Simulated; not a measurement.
## Li2O: stiffness from a series of strains

```yaml
crystal:
  lattice:
    - [0.00000, 2.30950, 2.30950]
    - [2.30950, 0.00000, 2.30950]
    - [2.30950, 2.30950, 0.00000]
  atoms:
    - { symbol: Li, position: [0.25000, 0.25000, 0.25000] }
    - { symbol: Li, position: [0.75000, 0.75000, 0.75000] }
    - { symbol: O, position: [0.00000, 0.00000, 0.00000] }
```

Atoms are numbered in the order listed.

The cell is COD entry 1011372, as deposited and not checked against the literature; nothing was relaxed.

All numbers below come from DFT, PBEsol, all-electron LAPW, scalar-relativistic.

Numerical set-up: a Γ-centred 9×9×9 k mesh, Fermi–Dirac smearing of 0.03 eV, basis error target 0.5 meV/atom, no spin polarisation.

The strain is applied along the Cartesian axes of the cell as listed (the other components stay zero). Fractional coordinates are held (clamped ions).

σ is the change of stress from the unstrained cell, whose pressure is -2.13 GPa (positive in compression); in σ tension is positive, so slopes are stress–strain coefficients at that pressure.

Only quantities that a quadratic follows smoothly over the whole series are listed; rougher ones are left out.

```tsv
εxx = εyy	σzz (GPa)	σxx (GPa)
-0.0200	-0.65	-4.58
0.0000	0.00	0.00
0.0100	0.23	2.03
0.0200	0.41	3.90
```

Task: Fit the series and read off the stiffness at zero strain.

Result: Least-squares fits y = p0 + p1 x + p2 x² to the rows give σzz (GPa): p1 = 26.5, p2 = -300; σxx (GPa): p1 = 212, p2 = -850. So 2 C12 = 26 GPa and C11 + C12 = 212 GPa.

Task: One run, at εxx = εyy = -0.0100, is withheld. Predict its row.

Result: The fits give -0.30, -2.21; the run gave -0.29, -2.20.

Run times: 5 timed runs behind this (inputs of 3 atoms) took 6.7 to 11 s of wall time each (median 11 s), on one thread of Arm Neoverse V1 or Arm Neoverse V2. Launch command: `dft run input.yaml --threads 1 --pin off --max-ram 4096MiB --backend cpu --events-out ev --progress --plain --runs-dir out`. The hosts were shared, so the times are rough. The program was a development build.
